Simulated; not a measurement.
The system is TbO2.

```xyz
3
Lattice="0.0000 2.6100 2.6100 2.6100 0.0000 2.6100 2.6100 2.6100 0.0000" Properties=species:S:1:pos:R:3 pbc="T T T"
Tb    0.0000    0.0000    0.0000
O     3.9150    3.9150    3.9150
O     1.3050    1.3050    1.3050
```

Alike in all runs: program unnamed; functional PBE; potentials or basis built-in PAW; cutoff 420 eV (not typed: the program's choice for these potentials); k mesh 9 × 9 × 9; occupations fermi-dirac, width 0.05 eV.

The same cell was started in several ways:

| start | free energy over the lowest (meV/atom) | net moment (μB) | site or absolute moments (μB) | gap |
| --- | --- | --- | --- | --- |
| collinear spin, ferromagnetic start of up to 6 μB | 0.0 | 6.99 | Tb +6.25; O +0.32 | 0.31 eV |
| collinear spin, random start of up to 6.04 μB | 0.0 | -6.99 | Tb -6.25; O -0.32 | 0.32 eV |
| no spin polarisation | 1992.7 | - | - | none (metal or under the smearing width) |

Allowing spin polarisation gains 1993 meV/atom. A still lower state may exist.

Caveats: without U or exact exchange the f levels are misplaced, which can close gaps and shift moments and volumes; the magnetic or orbital state may not be the lowest (some runs); odd divisions of the mesh miss points on the zone boundary, where band edges often lie, so the gap on the mesh can be too wide (some runs); spin-orbit coupling is left out, which moves the levels of the heavy elements (some runs); an odd number of electrons without spin polarisation forces a metal (some runs); a magnetic or distorted state may lie lower (some runs).

Run times: 3 timed runs behind this (PBE single point; inputs of 3 atoms) needed 1.3 to 9.2 s of wall time each, on 2 threads of Arm Neoverse V1. Launch command: `dft run input.yaml --threads 2 --pin off --max-ram 5632MiB --backend cpu --events-out ev --progress --plain --runs-dir out`. The hosts were shared, so the times are rough. The program was a development build.
